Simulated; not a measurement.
**ZrSiS (P4/nmm): equation of state**

One table from this session's results is given with a row withheld; the runs are named, their logs left out.

Method: DFT PBE, scalar-relativistic, plane waves, PAW.

### The structure to begin with

It takes space group P4/nmm (No. 129, tetragonal). Conventional cell: a = 3.554 Å, b = 3.554 Å, c = 8.135 Å, α = 90.00°, β = 90.00°, γ = 90.00°. Zr (site symmetry 4mm) has 5 S at 2.66 to 2.87 Å and 4 Si at 2.82 Å as nearest neighbours. Si (site symmetry -4m2) has 4 Si at 2.51 Å and 4 Zr at 2.82 Å as nearest neighbours. Around S (site symmetry 4mm) lie 5 Zr at 2.66 to 2.87 Å.

Structure file:

```cif
data_structure
_symmetry_space_group_name_H-M 'P 1'
_symmetry_Int_Tables_number 1
_cell_length_a 3.5540
_cell_length_b 3.5540
_cell_length_c 8.1345
_cell_angle_alpha 90.000
_cell_angle_beta 90.000
_cell_angle_gamma 90.000
_cell_volume 102.75
loop_
_atom_site_label
_atom_site_type_symbol
_atom_site_fract_x
_atom_site_fract_y
_atom_site_fract_z
_atom_site_occupancy
Zr1 Zr 0.00000 0.50000 0.26919 1
Zr2 Zr 0.50000 0.00000 0.73081 1
Si1 Si 0.00000 0.00000 0.00000 1
Si2 Si 0.50000 0.50000 0.00000 1
S1 S 0.00000 0.50000 0.62194 1
S2 S 0.50000 0.00000 0.37806 1
```

An earlier run at PBE left this cell at 17.124 Å³/atom and 0.00 GPa (12×12×6 mesh).

Volume factors to run: 0.980, 1.020, 0.960, 1.040.

The first run:

The input, input.yaml:

```yaml
crystal:
  lattice:
    - [3.5301172672, 0.0, 0.0]
    - [0.0, 3.5301172672, 0.0]
    - [0.0, 0.0, 8.0799519824]
  atoms:
    - { symbol: Zr, position: [0.0, 0.5, 0.2691938758] }
    - { symbol: Zr, position: [0.5, 0.0, 0.7308061242] }
    - { symbol: Si, position: [0.0, 0.0, 0.0] }
    - { symbol: Si, position: [0.5, 0.5, 0.0] }
    - { symbol: S, position: [0.0, 0.5, 0.6219406183] }
    - { symbol: S, position: [0.5, 0.0, 0.3780593817] }
basis:
  ecutwfc: 420
  ecutrho_ratio: 4
kpoints:
  mp_grid: { grid: [12, 12, 6] }
hamiltonian:
  xc: pbe
scf:
  occupations: { method: gaussian, width: 0.05 }
output:
  forces: true
  stress: true
  eigenvalues: true
relax:
  f_tol: 0.01
  max_steps: 40
  cell: { stress_tol: 0.1, fix: [volume] }
```

Launch:

```console
dft run input.yaml --threads 2 --pin off --max-ram 5120MiB --backend cpu --events-out ev --progress --plain --runs-dir out
```

Steps of the session up to this table: At 0.980 of the relaxed volume; Volume × 1.020; Volume × 0.960; At 1.040 of the relaxed volume.

One of the session's tables, all rows but one given; the rest of the session is left out.

It belongs to the step «Energy and pressure against volume». 

| volume (Å³/atom) | energy (meV/atom) | pressure (GPa) |
| --- | --- | --- |
| 16.439 | 11.74 | 5.71 |
| 16.782 | 2.82 | 2.70 |
| 17.124 | 0.00 | 0.00 |
| 17.467 | ? | ? |
| 17.809 | 9.90 | -4.40 |

**Question.** Estimate the row for volume (Å³/atom) = 17.467.

Worked estimate for «energy (meV/atom)». A straight line through the neighbours (17.124, 0.00) and (17.809, 9.90) gives 0.00 + (9.90 − 0.00) × (17.467 − 17.124) / (17.809 − 17.124) = 4.96; a parabola fitted to 3 rows on both sides gives 2.36.

The run gave: energy (meV/atom): 2.59; pressure (GPa): -2.38. In «energy (meV/atom)» the line misses by +2.37 and the parabola by -0.23.

Wall times with 6 atoms in the input, where recorded: PBE fixed-volume relaxation (4 runs), 73 s to 1.8 min each; PBE single point, 1.8 min. They ran on 2 threads of Arm Neoverse N1. The times give a sense of scale, and aren't a controlled comparison. The hosts were shared, so the times are rough. The program was a development build.
